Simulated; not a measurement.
Crystal: GaN.

```
CELL_PARAMETERS angstrom
0.00000 2.25350 2.25350
2.25350 0.00000 2.25350
2.25350 2.25350 0.00000
ATOMIC_POSITIONS crystal
Ga 0.00000 0.00000 0.00000
N 0.25000 0.25000 0.25000
```

The cell is a database's computed one.

Base run:

* Program: an electronic-structure code
* Functional: BLYP
* Potentials or basis: all-electron LAPW, scalar-relativistic
* Cutoff: 422 eV (chosen from the basis error)
* Basis error allowed: 0.001 eV/atom
* k mesh: 10 × 10 × 10
* Occupations: fermi-dirac, width 0.05 eV
* Spin: no spin polarisation

Its results: band gap on the k mesh 1.83 eV, direct; pressure 11.0 GPa.

Question: After a change of settings the same cell gave: band gap on the k mesh 1.76 eV, direct; pressure 7.9 GPa. Which change was it?
A. functional from BLYP to r2SCAN
B. functional from BLYP to PBEsol
C. functional from BLYP to revPBE

Answer: C.

Runs at the PBE level aren't shown here.

Cost: 4 timed runs behind this (inputs of 2 atoms) took 35 to 44 s of wall time each, on one thread of Intel Xeon at 2.5 GHz (Skylake/Cascade Lake). The hosts were shared with other jobs. The program was a development build.
